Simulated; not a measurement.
Input for the program (plane-wave DFT, PAW):

```yaml
crystal:
  lattice:
    - [6.6685612372, 0.0, 0.0]
    - [0.0, 6.6837260872, 0.0]
    - [0.0, 0.0, 4.313998212]
  atoms:
    - { symbol: Ca, position: [0.0, 0.0, 0.0] }
    - { symbol: Ca, position: [0.5, 0.5, 0.5] }
    - { symbol: Cl, position: [0.304737938, 0.3057774581, 0.0] }
    - { symbol: Cl, position: [0.695262062, 0.6942225419, 0.0] }
    - { symbol: Cl, position: [0.804737938, 0.1942225419, 0.5] }
    - { symbol: Cl, position: [0.195262062, 0.8057774581, 0.5] }
basis:
  ecutwfc: 420
kpoints:
  mp_grid: { grid: [4, 4, 6] }
hamiltonian:
  xc: pbe
scf:
  occupations: { method: gaussian, width: 0.02 }
output:
  forces: true
  stress: true
  eigenvalues: true
relax:
  adjacent_minimum: "off"
  f_tol: 0.01
  max_steps: 30
  cell: { stress_tol: 0.1, fix: [volume] }
```

Launched with
```bash
dft run input.yaml --threads 1 --pin off --max-ram 2560MiB --backend cpu --events-out ev --progress --plain --runs-dir out
```

The calculation used an electronic-structure code, DFT PBE, scalar-relativistic, plane waves, PAW.

From the run's log, abridged (final results; tables in files aren't shown):

```
SCF 4 converged in 4 iterations: F = -7966.056656 eV  dr2 = 4.06e-11
SCF converged after 4 iterations
Free energy (F): -7966.056656 eV
Harris-Foulkes:  -7966.056656 eV  (|F-HF|=3.21e-9)
Internal energy: -7966.056656 eV  (E = F + TS)
E sigma→0 (E₀):  -7966.056656 eV
Fermi energy:    3.328019 eV
--- Per-component energies (eV) ---
  E_band       = -486.146412
  E_kinetic    = 1196.082367
  E_local      = -2996.233108  (includes V_loc(G=0)·N_el)
  E_nonlocal   = 239.821893
  E_hartree    = 1010.509312
  E_xc         = -703.168743
  E_vxc        = -830.430895  (∫ρ·V_xc dr)
  E_paw        = -4353.745689  (= ΣΔE_a)
  E_vpaw       = -116.405599  (= ΣTr[D̂ρ^β])
  E_aug_tail   = 0.000347  (compensation charges beyond the density's cutoff)
  E_ewald      = -2359.323036
  E_smearing   =  0.000000  (= −TS)
--- Forces (eV/Å), atoms counted from 1 ---
  atom   1  Ca     0.00000000     0.00000000     0.00000000
  atom   2  Ca     0.00000000     0.00000000     0.00000000
  atom   3  Cl    -0.00155239    -0.00188258     0.00000000
  atom   4  Cl     0.00155239     0.00188258     0.00000000
  atom   5  Cl    -0.00155239     0.00188258     0.00000000
  atom   6  Cl     0.00155239    -0.00188258     0.00000000
--- Stress (GPa, compression-positive) ---
       -2.302229       0.000000       0.000000
        0.000000      -2.303241       0.000000
        0.000000       0.000000      -2.329889
  P = ⅓ Tr σ = -2.3118 GPa (-23.118 kbar)
--- Band table (eV; the first three rows and the last of 36) ---
  k-point 0: bands = ["-38.1963", "-38.1958", "-19.2052", "-19.2052", "-19.1827", "-19.1827", "-19.1540", "-19.1513", "-12.1456", "-11.8720", "-11.7912", "-11.7912", "-1.7205", "-0.8877", "-0.6205", "-0.4364", "-0.4353", "-0.3545", "-0.3544", "-0.3016", "0.2455", "0.4988", "0.4988", "0.7345", "5.9215", "6.0142", "6.3477", "6.8217", "6.8423", "6.8428"]
  k-point 1: bands = ["-38.1958", "-38.1954", "-19.2007", "-19.2007", "-19.1819", "-19.1819", "-19.1685", "-19.1664", "-12.0934", "-11.8546", "-11.8017", "-11.8016", "-1.6062", "-0.8568", "-0.5597", "-0.5590", "-0.5194", "-0.4880", "-0.2334", "-0.2330", "-0.0604", "0.4145", "0.4146", "0.6675", "6.2709", "6.3792", "6.5696", "6.7287", "6.7292", "6.7458"]
  k-point 2: bands = ["-38.1949", "-38.1946", "-19.1974", "-19.1963", "-19.1918", "-19.1918", "-19.1801", "-19.1801", "-11.9741", "-11.8339", "-11.8226", "-11.8226", "-1.3298", "-0.8340", "-0.7904", "-0.6126", "-0.6009", "-0.6003", "-0.2442", "-0.2031", "-0.2031", "0.2437", "0.2437", "0.4570", "6.6565", "6.7160", "6.7409", "6.7412", "6.9816", "7.0794"]
  k-point 35: bands = ["-38.1943", "-38.1943", "-19.2113", "-19.2113", "-19.1878", "-19.1878", "-19.1789", "-19.1789", "-11.8581", "-11.8581", "-11.8426", "-11.8426", "-1.3694", "-1.3694", "-0.8799", "-0.8799", "-0.4544", "-0.4544", "-0.2718", "-0.2718", "0.3467", "0.3467", "0.3923", "0.3923", "6.6993", "6.6993", "6.7143", "6.7143", "7.2892", "7.2892"]
--- Relaxed structure (3 steps of the walk, 3 accepted, 1 SCFs on fresh bases) ---
  F+E_penalty+E_count = -7966.05665621 eV   max|allowed force component| = 1.883e-3 eV/Å   (the final SCF, on the basis selected at the relaxed cell)
  cell:  # Å, volume = 192.2785 Å³
    - [6.70492634, 0.0, 0.0]
    - [0.0, 6.70608476, 0.0]
    - [0.0, 0.0, 4.27629540]
  atoms:
    - { symbol: Ca, position: [0.0, 0.0, 0.0] }
    - { symbol: Ca, position: [0.5, 0.5, 0.5] }
    - { symbol: Cl, position: [0.30708498, 0.30729689, 0.0] }
    - { symbol: Cl, position: [0.69291501, 0.69270310, 0.0] }
    - { symbol: Cl, position: [0.80708498, 0.19270310, 0.5] }
    - { symbol: Cl, position: [0.19291501, 0.80729689, 0.5] }
```

The relaxation met its thresholds.

It took 50 s on 1 thread of Intel(R) Xeon(R) Platinum 8488C (Sapphire Rapids), with other jobs on the host, peak memory 0.62 GiB.